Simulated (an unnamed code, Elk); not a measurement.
What spin–orbit coupling does to the bands of CaSi₂

```
CELL_PARAMETERS angstrom
3.85000 0.00000 0.00000
-1.92500 3.33420 0.00000
0.00000 0.00000 5.20000
ATOMIC_POSITIONS crystal
Ca 0.00000 0.00000 0.00000
Si 0.33333 0.66667 0.40000
Si 0.66667 0.33333 0.60000
```

Atoms are numbered in the order listed.

The cell is COD entry 1536814, as deposited and not checked against the literature; nothing was relaxed.

Methods: DFT, PBE, all-electron APW+lo, Dirac cores, scalar-relativistic bands (Elk 11.2.3 with local patches); DFT, PBE, all-electron APW+lo, Dirac cores, scalar-relativistic bands with second-variational spin-orbit coupling (Elk 11.2.3 with local patches).

Sampling and basis: a Γ-centred 10×10×7 k mesh, Fermi–Dirac smearing of 0.0816 eV, R·Kmax = 8 on the mean sphere radius, lmax = 10, no spin polarisation; local orbitals for empty d or f shells were added to the species files; the unnamed code's LAPW agrees with Elk's plain run of this crystal in finding no gap (where the two part, Elk's levels and gaps are left out).

Levels between -6 and 4 eV, each run counted from its own valence-band top where it has a gap, else its Fermi level. Scalar levels are listed once for both spins; with the coupling every spinor state is counted. Levels near the edges of the range can cross them.

Problem. At Γ (0.000, 0.000, 0.000) the scalar-relativistic levels are -4.74, -2.69, -1.13 (×2), 1.73, 2.32 (×2), 2.88, 2.93 (×2), 3.16 (×2). What are they with spin–orbit coupling?

Solution. -4.74 (×2), -2.69 (×2), -1.15 (×2), -1.12 (×2), 1.73 (×2), 2.31 (×2), 2.33 (×2), 2.88 (×2), 2.93 (×4), 3.16 (×4).

Problem. At K (0.333, 0.333, 0.000) the scalar-relativistic levels are -5.02, -2.37 (×2), 1.07 (×2), 2.07, 3.47. What are they with spin–orbit coupling?

Solution. -5.02 (×2), -2.37 (×4), 1.06 (×2), 1.07 (×2), 2.07 (×2), 3.47 (×2).

Wall times with 3 atoms in the input: unnamed code, 20 s on one thread of AMD EPYC 9R14 (Zen 4). Each time covers all that its run computed. The hosts were shared, so the times are rough. The unnamed code was a development build.
